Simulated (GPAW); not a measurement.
# HfPbO3 (Pm-3m) in GPAW: settings compared

Aim: see how the results for HfPbO3 move with the level of theory and the settings. Levels: PBEsol+D3(BJ)+ATM, PBEsol+D4. Tasks: relaxation of cell and atoms.

Program: GPAW 26.7.0. These are calculated values, not measurements. Logs are shortened: lines on timing, memory, paths and dates and some standing lists are left out, and cuts for length are marked. The log counts tension as positive stress, the text compression.

## (1) The structure

The structure is cubic, space group Pm-3m (No. 221). The conventional cell has a = 4.155 Å, b = 4.155 Å, c = 4.155 Å, α = 90.00°, β = 90.00°, γ = 90.00°. Pb (site symmetry m-3m) is surrounded by 12 O at 2.94 Å. Around Hf (site symmetry m-3m) lie 6 O at 2.08 Å. O (site symmetry 4/mmm) is surrounded by 2 Hf at 2.08 Å.

The cell comes from a database or a generator and needn't be the stable form of this composition.

## (2) Relaxation of cell and atoms, PBEsol+D3(BJ)+ATM

Contents of run.py:

```python
from ase import Atoms
from ase.calculators.mixing import SumCalculator
from ase.filters import FrechetCellFilter
from ase.io import write
from ase.optimize import BFGS
from dftd3.ase import DFTD3
from gpaw import GPAW, PW, setup_paths

setup_paths.insert(0, '.')

atoms = Atoms(['Pb', 'Hf', 'O', 'O', 'O'],
              cell=[[4.155481, 0.0, 0.0],
                    [0.0, 4.155481, 0.0],
                    [0.0, 0.0, 4.155481]],
              scaled_positions=[[0.0, 0.0, 0.0],
                                [0.5, 0.5, 0.5],
                                [0.5, 0.5, 0.0],
                                [0.5, 0.0, 0.5],
                                [0.0, 0.5, 0.5]],
              pbc=True)

calc = GPAW(mode=PW(800),
            xc='PBEsol',
            kpts={'size': (6, 6, 6), 'gamma': True},
            occupations={'name': 'fermi-dirac', 'width': 0.05},
            nbands=38,
            convergence={'density': 1e-05, 'forces': 0.0001},
            maxiter=150,
            txt='gpaw.txt')
atoms.calc = SumCalculator([calc, DFTD3(damping='d3bj', params_tweaks=dict(method='pbesol', atm=True))])
opt = BFGS(FrechetCellFilter(atoms), trajectory='relax.traj', logfile='-')
done = opt.run(fmax=0.02, steps=60)
calc.write('gs.gpw')
write('result.traj', atoms)
print('Converged:', done)
print('Cell:', atoms.cell.cellpar().round(4))
print('Volume:', round(atoms.get_volume(), 4))
print(atoms.get_scaled_positions().round(5))
```

Potentials or basis: PAW data sets generated in the run's folder for this functional, pw.

On the command line:

```sh
$ gpaw-setup -f PBEsol Hf O Pb
$ OMP_NUM_THREADS=1 python run.py
```

gpaw.txt:

```text
__  _  _
 | _ |_)|_||  |
 |__||  | ||/\| - 26.7.0

Input parameters:
  mode=PW(ecut=800.0),
  convergence={'density': 1e-05, 'forces': 0.0001},
  kpts=MonkhorstPack(size=(6, 6, 6), gamma=True),
  maxiter=150,
  nbands=38,
  occupations=Occupations(name='fermi-dirac', width=0.05),
  xc=XC(name='PBEsol')

Diagonalizing LCAO Hamiltonian
Converting LCAO to pw mode
    .---------.
   /|         |
  / |         |
 *  |         |
 |O |  Hf     |
 |  .---------.
 | /  O      /
 |/    O    /
 Pb--------*

Atoms  # Å, Bohr magnetons
|   | symbol |        x |        y |        z |    initial magnetic moments |
|---|--------|----------|----------|----------|-----------------------------|
| 0 |     Pb | 0.000000 | 0.000000 | 0.000000 | ( 0.0000,  0.0000,  0.0000) |
| 1 |     Hf | 2.077740 | 2.077740 | 2.077740 | ( 0.0000,  0.0000,  0.0000) |
| 2 |      O | 2.077740 | 2.077740 | 0.000000 | ( 0.0000,  0.0000,  0.0000) |
| 3 |      O | 2.077740 | 0.000000 | 2.077740 | ( 0.0000,  0.0000,  0.0000) |
| 4 |      O | 0.000000 | 2.077740 | 2.077740 | ( 0.0000,  0.0000,  0.0000) |

Unit cell  # Å
| periodic |        x |        y |        z |  lengths |    angles |
|----------|----------|----------|----------|----------|-----------|
|      yes | 4.155481 | 0.000000 | 0.000000 | 4.155481 | 90.000000 |
|      yes | 0.000000 | 4.155481 | 0.000000 | 4.155481 | 90.000000 |
|      yes | 0.000000 | 0.000000 | 4.155481 | 4.155481 | 90.000000 |

Number of symmetries: 48
Symmetry operations  # r_c * U_cc + t_c -> r_c
|    | kind |            matrix            |
|----|------|------------------------------|
|  0 |  E   |  1, 0, 0,  0, 1, 0,  0, 0, 1 |
|  1 |  σ   |  1, 0, 0,  0, 1, 0,  0, 0,-1 |
|  2 |  σ   |  1, 0, 0,  0, 0, 1,  0, 1, 0 |
|  3 |  C4  |  1, 0, 0,  0, 0, 1,  0,-1, 0 |
|  4 |  C4  |  1, 0, 0,  0, 0,-1,  0, 1, 0 |
|  5 |  σ   |  1, 0, 0,  0, 0,-1,  0,-1, 0 |
|  6 |  σ   |  1, 0, 0,  0,-1, 0,  0, 0, 1 |
|  7 |  C2  |  1, 0, 0,  0,-1, 0,  0, 0,-1 |
|  8 |  σ   |  0, 1, 0,  1, 0, 0,  0, 0, 1 |
[... 198 lines left out ...]
SCF iterations
|iter     | |      energy | eigst |  dens |force |
|---------|-|-------------|-------|-------|------|
|iter:   1| |  -47.297530 | +0.17 |       |      |
|iter:   2| |  -45.544969 | -1.39 | -0.88 |      |
|iter:   3| |  -41.256712 | -0.84 | -0.94 |      |
|iter:   4| |  -41.205286 | -2.72 | -1.51 |      |
|iter:   5| |  -41.189976 | -3.20 | -1.74 |      |
|iter:   6| |  -41.190204c| -4.89 | -2.63 |      |
|iter:   7| |  -41.190271c| -5.65 | -3.06 |      |
|iter:   8| |  -41.190271c| -7.28 | -4.09 |      |
|iter:   9| |  -41.190271c| -7.49c| -4.55 |      |
|iter:  10| |  -41.190271c| -8.36c| -5.44c|      |
|iter:  11| |  -41.190271c| -8.86c| -6.04c|-21.61c|

Converged in 11 steps
Energy contributions relative to reference atoms: (reference = -982987.270387)
[... 40 lines left out ...]
Gap: 2.303 eV
Transition (v -> c):
  (s=0, k=16, n=21, [0.50, 0.50, 0.00]) -> (s=0, k=10, n=22, [0.50, 0.00, 0.00])
Direct/indirect transitions are different
Direct gap: 2.341 eV
Transition at: (s=0, k=10, n=21, [0.50, 0.00, 0.00])

Stress tensor  # eV/Ang^3
|        x |        y |        z |
|----------|----------|----------|
| 0.025195 | 0.000000 | 0.000000 |
| 0.000000 | 0.025195 | 0.000000 |
| 0.000000 | 0.000000 | 0.025195 |
[... 12 lines left out ...]
         O    Hf
            O
              O
       Pb

Atoms  # Å, Bohr magnetons
|   | symbol |         x |         y |         z |    initial magnetic moments |
|---|--------|-----------|-----------|-----------|-----------------------------|
| 0 |     Pb | -0.000000 | -0.000000 | -0.000000 | ( 0.0000,  0.0000,  0.0000) |
| 1 |     Hf |  2.074374 |  2.074374 |  2.074374 | ( 0.0000,  0.0000,  0.0000) |
| 2 |      O |  2.074374 |  2.074374 | -0.000000 | ( 0.0000,  0.0000,  0.0000) |
| 3 |      O |  2.074374 | -0.000000 |  2.074374 | ( 0.0000,  0.0000,  0.0000) |
| 4 |      O | -0.000000 |  2.074374 |  2.074374 | ( 0.0000,  0.0000,  0.0000) |

Unit cell  # Å
| periodic |         x |         y |        z |  lengths |    angles |
|----------|-----------|-----------|----------|----------|-----------|
|      yes |  4.148748 | -0.000000 | 0.000000 | 4.148748 | 90.000000 |
|      yes | -0.000000 |  4.148748 | 0.000000 | 4.148748 | 90.000000 |
|      yes |  0.000000 |  0.000000 | 4.148748 | 4.148748 | 90.000000 |

Number of symmetries: 48
Symmetry operations  # r_c * U_cc + t_c -> r_c
|    | kind |            matrix            |
|----|------|------------------------------|
|  0 |  E   |  1, 0, 0,  0, 1, 0,  0, 0, 1 |
|  1 |  σ   |  1, 0, 0,  0, 1, 0,  0, 0,-1 |
|  2 |  σ   |  1, 0, 0,  0, 0, 1,  0, 1, 0 |
|  3 |  C4  |  1, 0, 0,  0, 0, 1,  0,-1, 0 |
|  4 |  C4  |  1, 0, 0,  0, 0,-1,  0, 1, 0 |
|  5 |  σ   |  1, 0, 0,  0, 0,-1,  0,-1, 0 |
|  6 |  σ   |  1, 0, 0,  0,-1, 0,  0, 0, 1 |
|  7 |  C2  |  1, 0, 0,  0,-1, 0,  0, 0,-1 |
|  8 |  σ   |  0, 1, 0,  1, 0, 0,  0, 0, 1 |
[... 198 lines left out ...]
SCF iterations
|iter     | |      energy | eigst |  dens |force |
|---------|-|-------------|-------|-------|------|
|iter:   1| |  -41.202218 | -2.49 |       |      |
|iter:   2| |  -41.201052 | -4.62 | -2.40 |      |
|iter:   3| |  -41.197841c| -3.95 | -2.46 |      |
|iter:   4| |  -41.197821c| -5.22 | -3.17 |      |
|iter:   5| |  -41.197847c| -5.84 | -3.50 |      |
|iter:   6| |  -41.197867c| -6.00 | -3.88 |      |
|iter:   7| |  -41.197867c| -8.04c| -4.76 |      |
|iter:   8| |  -41.197867c| -8.06c| -5.25c|      |
|iter:   9| |  -41.197867c| -8.86c| -5.80c|-23.07c|

Converged in 9 steps
Energy contributions relative to reference atoms: (reference = -982987.270387)
[... 40 lines left out ...]
Gap: 2.317 eV
Transition (v -> c):
  (s=0, k=16, n=21, [0.50, 0.50, 0.00]) -> (s=0, k=10, n=22, [0.50, 0.00, 0.00])
Direct/indirect transitions are different
Direct gap: 2.343 eV
Transition at: (s=0, k=10, n=21, [0.50, 0.00, 0.00])

Stress tensor  # eV/Ang^3
|        x |        y |        z |
|----------|----------|----------|
| 0.020246 | 0.000000 | 0.000000 |
| 0.000000 | 0.020246 | 0.000000 |
| 0.000000 | 0.000000 | 0.020246 |
[... 12 lines left out ...]
         O    Hf
            O
              O
       Pb

Atoms  # Å, Bohr magnetons
|   | symbol |         x |        y |         z |    initial magnetic moments |
|---|--------|-----------|----------|-----------|-----------------------------|
| 0 |     Pb | -0.000000 | 0.000000 | -0.000000 | ( 0.0000,  0.0000,  0.0000) |
| 1 |     Hf |  2.051216 | 2.051216 |  2.051216 | ( 0.0000,  0.0000,  0.0000) |
| 2 |      O |  2.051216 | 2.051216 |  0.000000 | ( 0.0000,  0.0000,  0.0000) |
| 3 |      O |  2.051216 | 0.000000 |  2.051216 | ( 0.0000,  0.0000,  0.0000) |
| 4 |      O |  0.000000 | 2.051216 |  2.051216 | ( 0.0000,  0.0000,  0.0000) |

Unit cell  # Å
| periodic |        x |        y |        z |  lengths |    angles |
|----------|----------|----------|----------|----------|-----------|
|      yes | 4.102432 | 0.000000 | 0.000000 | 4.102432 | 90.000000 |
|      yes | 0.000000 | 4.102432 | 0.000000 | 4.102432 | 90.000000 |
|      yes | 0.000000 | 0.000000 | 4.102432 | 4.102432 | 90.000000 |

Number of symmetries: 48
Symmetry operations  # r_c * U_cc + t_c -> r_c
|    | kind |            matrix            |
|----|------|------------------------------|
|  0 |  E   |  1, 0, 0,  0, 1, 0,  0, 0, 1 |
|  1 |  σ   |  1, 0, 0,  0, 1, 0,  0, 0,-1 |
|  2 |  σ   |  1, 0, 0,  0, 0, 1,  0, 1, 0 |
|  3 |  C4  |  1, 0, 0,  0, 0, 1,  0,-1, 0 |
|  4 |  C4  |  1, 0, 0,  0, 0,-1,  0, 1, 0 |
|  5 |  σ   |  1, 0, 0,  0, 0,-1,  0,-1, 0 |
|  6 |  σ   |  1, 0, 0,  0,-1, 0,  0, 0, 1 |
|  7 |  C2  |  1, 0, 0,  0,-1, 0,  0, 0,-1 |
|  8 |  σ   |  0, 1, 0,  1, 0, 0,  0, 0, 1 |
[... 254 lines left out ...]
Gap: 2.352 eV
Transition (v -> c):
  (s=0, k=10, n=21, [0.50, 0.00, 0.00]) -> (s=0, k=10, n=22, [0.50, 0.00, 0.00])
No difference between direct/indirect transitions

Stress tensor  # eV/Ang^3
|         x |         y |         z |
|-----------|-----------|-----------|
| -0.017223 |  0.000000 |  0.000000 |
|  0.000000 | -0.017223 |  0.000000 |
|  0.000000 |  0.000000 | -0.017223 |

Forces  # eV/Ang
|        x |        y |        z |
|----------|----------|----------|
|  0.00000 |  0.00000 | -0.00000 |  # Pb   0
|  0.00000 | -0.00000 |  0.00000 |  # Hf   1
|  0.00000 | -0.00000 |  0.00000 |  # O    2
|  0.00000 |  0.00000 |  0.00000 |  # O    3
| -0.00000 |  0.00000 |  0.00000 |  # O    4

Interpolating wave functions to new cell

         O    Hf
            O
              O
       Pb

Atoms  # Å, Bohr magnetons
|   | symbol |         x |        y |         z |    initial magnetic moments |
|---|--------|-----------|----------|-----------|-----------------------------|
| 0 |     Pb | -0.000000 | 0.000000 | -0.000000 | ( 0.0000,  0.0000,  0.0000) |
| 1 |     Hf |  2.052338 | 2.052338 |  2.052338 | ( 0.0000,  0.0000,  0.0000) |
| 2 |      O |  2.052338 | 2.052338 | -0.000000 | ( 0.0000,  0.0000,  0.0000) |
| 3 |      O |  2.052338 | 0.000000 |  2.052338 | ( 0.0000,  0.0000,  0.0000) |
| 4 |      O |  0.000000 | 2.052338 |  2.052338 | ( 0.0000,  0.0000,  0.0000) |

Unit cell  # Å
| periodic |        x |        y |         z |  lengths |    angles |
|----------|----------|----------|-----------|----------|-----------|
|      yes | 4.104676 | 0.000000 |  0.000000 | 4.104676 | 90.000000 |
|      yes | 0.000000 | 4.104676 | -0.000000 | 4.104676 | 90.000000 |
|      yes | 0.000000 | 0.000000 |  4.104676 | 4.104676 | 90.000000 |

Number of symmetries: 48
Symmetry operations  # r_c * U_cc + t_c -> r_c
|    | kind |            matrix            |
|----|------|------------------------------|
|  0 |  E   |  1, 0, 0,  0, 1, 0,  0, 0, 1 |
|  1 |  σ   |  1, 0, 0,  0, 1, 0,  0, 0,-1 |
|  2 |  σ   |  1, 0, 0,  0, 0, 1,  0, 1, 0 |
|  3 |  C4  |  1, 0, 0,  0, 0, 1,  0,-1, 0 |
|  4 |  C4  |  1, 0, 0,  0, 0,-1,  0, 1, 0 |
|  5 |  σ   |  1, 0, 0,  0, 0,-1,  0,-1, 0 |
|  6 |  σ   |  1, 0, 0,  0,-1, 0,  0, 0, 1 |
|  7 |  C2  |  1, 0, 0,  0,-1, 0,  0, 0,-1 |
|  8 |  σ   |  0, 1, 0,  1, 0, 0,  0, 0, 1 |
[... 252 lines left out ...]
Gap: 2.352 eV
Transition (v -> c):
  (s=0, k=10, n=21, [0.50, 0.00, 0.00]) -> (s=0, k=10, n=22, [0.50, 0.00, 0.00])
No difference between direct/indirect transitions

Stress tensor  # eV/Ang^3
|         x |         y |         z |
|-----------|-----------|-----------|
| -0.015270 |  0.000000 |  0.000000 |
|  0.000000 | -0.015270 |  0.000000 |
|  0.000000 |  0.000000 | -0.015270 |

Forces  # eV/Ang
|        x |        y |        z |
|----------|----------|----------|
|  0.00000 |  0.00000 |  0.00000 |  # Pb   0
| -0.00000 | -0.00000 | -0.00000 |  # Hf   1
|  0.00000 |  0.00000 |  0.00000 |  # O    2
|  0.00000 |  0.00000 |  0.00000 |  # O    3
| -0.00000 |  0.00000 |  0.00000 |  # O    4

# Writing to gs.gpw (mode='')
```

Run time: 5.6 min. Hardware: 1 thread of Intel Xeon at 2.50GHz (Skylake/Cascade Lake), shared host; peak memory 0.34 GiB.

Results:

```
Free energy                            : -42.2946 eV
Relaxed volume                         : 13.83 Å³/atom
Relaxed cell                           : a = 4.105 Å, b = 4.105 Å, c = 4.105 Å, α = 90.00°, β = 90.00°, γ = 90.00°
Space group after relaxing (to 0.05 Å) : Pm-3m (No. 221)
Energy gained by relaxing              : 10.3 meV/atom
Ionic steps                            : 4
Pressure after relaxing                : 0.0 GPa
Band gap on the k mesh                 : 2.35 eV, direct
Dispersion energy per atom             : -0.218 eV
```

The path:
| step | energy change (eV) | largest force (eV/Å) | pressure (GPa) | volume (Å³) |
| --- | --- | --- | --- | --- |
| 1 | 0.0000 | 0.0000 | -6.34 | 71.76 |
| 2 | -0.0126 | 0.0000 | -5.56 | 71.41 |
| 3 | -0.0513 | 0.0000 | 0.29 | 69.04 |
| 4 | -0.0515 | 0.0000 | -0.01 | 69.16 |

Final structure:
```xyz
5
Lattice="4.1047 0.0000 0.0000 0.0000 4.1047 0.0000 0.0000 0.0000 4.1047" Properties=species:S:1:pos:R:3 pbc="T T T"
Pb    0.0000    0.0000    0.0000
Hf    2.0523    2.0523    2.0523
O     2.0523    2.0523    0.0000
O     2.0523    0.0000    2.0523
O     0.0000    2.0523    2.0523
```

Caveat: the real-space grid changes only in steps as the cell moves; spin-orbit coupling is left out, which as a rule narrows the gap of such compounds by several tenths of an eV. A hybrid or GW would open this gap; PBEsol tends to underestimate it.

## (3) Relaxation of cell and atoms, PBEsol+D4

Edit run.py of step 2 so:

```diff
@@ -5,3 +5,3 @@
 from ase.optimize import BFGS
-from dftd3.ase import DFTD3
+from dftd4.ase import DFTD4
 from gpaw import GPAW, PW, setup_paths
@@ -29,3 +29,3 @@
             txt='gpaw.txt')
-atoms.calc = SumCalculator([calc, DFTD3(damping='d3bj', params_tweaks=dict(method='pbesol', atm=True))])
+atoms.calc = SumCalculator([calc, DFTD4(method='pbesol')])
 opt = BFGS(FrechetCellFilter(atoms), trajectory='relax.traj', logfile='-')
```

Potentials or basis: PAW data sets generated in the run's folder for this functional, pw.

On the command line:

```sh
$ gpaw-setup -f PBEsol Hf O Pb
$ OMP_NUM_THREADS=1 python run.py
```

It took 6 min on 1 thread of Intel Xeon at 2.50GHz (Skylake/Cascade Lake), shared host; peak memory 0.31 GiB.

The run converged. Its results:

| Quantity | Value |
| --- | --- |
| Free energy | -41.9022 eV |
| Relaxed volume | 13.90 Å³/atom |
| Relaxed cell | a = 4.111 Å, b = 4.111 Å, c = 4.111 Å, α = 90.00°, β = 90.00°, γ = 90.00° |
| Space group after relaxing (to 0.05 Å) | Pm-3m (No. 221) |
| Energy gained by relaxing | 7.6 meV/atom |
| Ionic steps | 4 |
| Pressure after relaxing | 0.0 GPa |
| Band gap on the k mesh | 2.35 eV, direct |
| Dispersion energy per atom | -0.139 eV |

The path:
| step | energy change (eV) | largest force (eV/Å) | pressure (GPa) | volume (Å³) |
| --- | --- | --- | --- | --- |
| 1 | 0.0000 | 0.0000 | -5.44 | 71.76 |
| 2 | -0.0093 | 0.0000 | -4.79 | 71.46 |
| 3 | -0.0379 | 0.0000 | 0.34 | 69.37 |
| 4 | -0.0382 | 0.0000 | -0.01 | 69.50 |

Final structure:
```
Pb Hf O
1.0
     4.11146    0.00000    0.00000
     0.00000    4.11146    0.00000
     0.00000    0.00000    4.11146
Pb Hf O
1 1 3
Direct
  0.00000 0.00000 0.00000
  0.50000 0.50000 0.50000
  0.50000 0.50000 0.00000
  0.50000 0.00000 0.50000
  0.00000 0.50000 0.50000
```

Levels at points of the mesh, in eV from the valence-band top:
| k point | band 19 | band 20 | band 21 | band 22 | band 23 | band 24 | band 25 | band 26 |
| --- | --- | --- | --- | --- | --- | --- | --- | --- |
| (0.00, 0.00, 0.00) | -1.09 | -0.47 | -0.47 | -0.47 | 4.14 | 4.14 | 4.14 | 6.59 |
| (0.50, 0.00, 0.00) | -1.34 | -0.51 | -0.51 | 0.00 | 2.35 | 4.19 | 5.25 | 5.25 |
| (0.50, 0.50, 0.00) | -2.19 | -1.54 | -1.02 | -0.05 | 4.35 | 4.50 | 4.50 | 6.57 |
| (0.50, 0.50, 0.50) | -3.99 | -0.08 | -0.08 | -0.08 | 5.82 | 5.82 | 5.82 | 8.11 |

Caveat: the real-space grid changes only in steps as the cell moves; spin-orbit coupling is left out, which as a rule narrows the gap of such compounds by several tenths of an eV.
